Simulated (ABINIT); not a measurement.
# GaP in ABINIT: convergence with cutoff

Input of the first run (cutoff 9.5 Ha); the others differ in this setting and in those tied to it:

The input run.abi:

```
# Pseudopotentials
pp_dirpath "./"
pseudos "Ga.hgh, P.hgh"

# Structure
acell 3*1.0 Angstrom
rprim
     0.0000000000     2.7252500000     2.7252500000
     2.7252500000     0.0000000000     2.7252500000
     2.7252500000     2.7252500000     0.0000000000
ntypat 2
znucl 31 15
natom 2
typat 1 2
xred
    -0.0013860000    -0.0157230000     0.0174070000
     0.7476240000     0.7471280000     0.7528140000
chkprim 0
chksymtnons 0
tolsym 1.0e-6

# Plane-wave basis
ecut 9.5

# k points
kptopt 1
ngkpt 8 8 8
nshiftk 1
shiftk 0.0 0.0 0.0

# Exchange and correlation
ixc 11

# Bands and occupations
nband 8
occopt 4
tsmear 0.1 eV

# SCF cycle
nstep 100
tolvrs 1.0e-10

# Output
iomode 3
prtwf 0
prtden 0
prteig 0
prtebands 0
enunit 2
```

Potentials or basis: HGH LDA.

Launch:

```sh
$ abinit run.abi > log 2>&1
```

The cell isn't the ideal one: atoms moved at random, drawn with an rms of 0.05 Å.

Hardware: 1 thread of Arm Neoverse V2, on a shared host.

Task: The values tried are 9.5 Ha, 12 Ha, 14.5 Ha, 17 Ha, 20.5 Ha, 24 Ha, 27.5 Ha, 32.5 Ha, 38.5 Ha, loosest first. From which on does the gap on the mesh stay within 0.01 eV of the tightest run that finished?

Result: From 12 Ha on.

| cutoff | energy less the tightest run (meV/atom) | largest force (eV/Å) | gap on the mesh (eV) | SCF cycles | CPU time (s) | peak memory (GiB) |
| --- | --- | --- | --- | --- | --- | --- |
| 9.5 Ha | 245.16 | 0.495 | 1.518 | 9 | 20 | 0.07 |
| 12 Ha | 104.92 | 0.491 | 1.484 | 9 | 22 | 0.07 |
| 14.5 Ha | 47.67 | 0.495 | 1.481 | 10 | 34 | 0.08 |
| 17 Ha | 23.74 | 0.494 | 1.483 | 10 | 47 | 0.09 |
| 20.5 Ha | 10.64 | 0.493 | 1.485 | 10 | 53 | 0.1 |
| 24 Ha | 5.14 | 0.493 | 1.485 | 10 | 82 | 0.11 |
| 27.5 Ha | 2.41 | 0.493 | 1.485 | 10 | 88 | 0.12 |
| 32.5 Ha | 0.70 | 0.493 | 1.485 | 10 | 120 | 0.15 |
| 38.5 Ha | 0.00 | 0.493 | 1.485 | 10 | 180 | 0.18 |

Against the tightest run, the energy stays within 1 meV/atom from 32.5 Ha on; the largest force stays within 0.005 eV/Å from 9.5 Ha on. The tightest run that finished is the yardstick and may itself not be fully converged.

Caveat, for the tightest run too: the potentials were made for another functional, which shifts forces and pressure; HGH potentials are hard and often keep d shells in the core, so these values are rough.
